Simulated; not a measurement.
Phonons of RbLaS₂ (R-3m)

```
Rb La S
1.0
     2.13373    1.23191    7.54165
    -2.13373    1.23191    7.54165
     0.00000   -2.46382    7.54165
Rb La S
1 1 2
Cartesian
  0.0000 0.0000 0.0000
  0.0000 0.0000 11.3125
  0.0000 0.0000 5.2724
  0.0000 0.0000 17.3525
```

The conventional cell has a = 4.267 Å, b = 4.267 Å, c = 22.625 Å, α = 90.00°, β = 90.00°, γ = 120.00°. Rb (atom 1) has 6 S at 3.35 Å as nearest neighbours. Around La (atom 2) lie 6 S at 2.89 Å. S (atom 3) is surrounded by 3 La at 2.89 Å.

Unless marked otherwise, the numbers come from PBEsol, all-electron LAPW, scalar-relativistic. k mesh 6×6×6, fixed occupations, basis error target 1 meV/atom. The cell was relaxed by PAW under this functional.

Atoms are displaced by 0.01 Å in the primitive cell, which gives the zone-centre modes alone. Negative values stand for unstable modes. The zone centre has no LO-TO term.

**Question.** Is the structure dynamically stable at these wave vectors?

**Answer.** Yes, no mode is unstable there; wave vectors off this mesh aren't tested.

**Question.** How do the optical zone-centre modes decompose, and which are active?

**Answer.** Point group -3m: Γ_opt = 2Eu + 2A2u + Eg + A1g.

```csv
label,cm⁻¹,activity,mostly
Eu,68.5,IR,Rb (69 %)
A2u,111.6,IR,Rb (70 %)
Eu,166.2,IR,S (74 %)
Eg,189.6,Raman,S (100 %)
A2u,212.9,IR,S (64 %)
A1g,237.9,Raman,S (100 %)
```

**Question.** How well do frozen-core PAW files reproduce these all-electron values?

**Answer.** With a cutoff of 420 eV and displacements of 0.0025 Å, the r.m.s. difference over the modes is 0.0 cm⁻¹; the largest difference is 189.6 (PAW) against 189.6 cm⁻¹ (LAPW).

**Question.** The cell is scaled evenly to 115.374 and 122.510 Å³ (from 118.942), with free atoms relaxed and the shape held, so these aren't the values under hydrostatic pressure. What are the mode Grüneisen parameters γ = −d ln ω/d ln V?

**Answer.** For the highest mode, 245.2 cm⁻¹ in the small cell and 231.2 in the large one give γ ≈ 0.98. From the change of the dynamical matrix on each mode:

```
point   cm⁻¹     γ
Gamma   68.5  2.75
Gamma  111.6  2.96
Gamma  166.2  1.67
Gamma  189.6  1.18
Gamma  212.9  1.04
Gamma  237.9  0.98
```

**Question.** Linear response on PAW files adds the field. What are the dielectric tensor, the Born charges and the LO shift?

**Answer.** ε∞ = (5.22, 5.22, 4.04) along x, y, z with local fields. Born charges (xx, yy, zz): Rb1 (1.04, 1.04, 1.76); La2 (4.48, 4.48, 1.99); S3 (-2.76, -2.76, -1.87); S4 (-2.76, -2.76, -1.87). For q along x the macroscopic field gives longitudinal modes at 68.6 (from 68.5), 279.0 (from 166.1) cm⁻¹. For q along z the macroscopic field gives longitudinal modes at 128.1 (from 111.5), 265.4 (from 212.9) cm⁻¹. Without the field the optical modes lie at 68.5 (Eu), 111.5 (A2u), 166.1 (Eu), 189.6 (Eg), 212.9 (A2u), 237.9 (A1g) cm⁻¹. With the ions free to follow the field, the program's ε₀ is (14.76, 14.76, 8.28).

Keep in mind: zone-boundary modes aren't tested; the frozen-core PAW files of the compared runs were fitted under PBE, their cores solved anew for this functional; semilocal gaps are low, and ε∞ tends to come out large.

Cost: 3 of the runs behind this (PBEsol phonon) took 74 s to 8.1 min of wall time each, on one thread of Arm Neoverse V1. Launch command: `dft run input.yaml --threads 1 --pin off --max-ram 3072MiB --backend cpu --events-out ev --progress --plain --runs-dir out`. The hosts were shared, so the times are rough. The program was a development build.
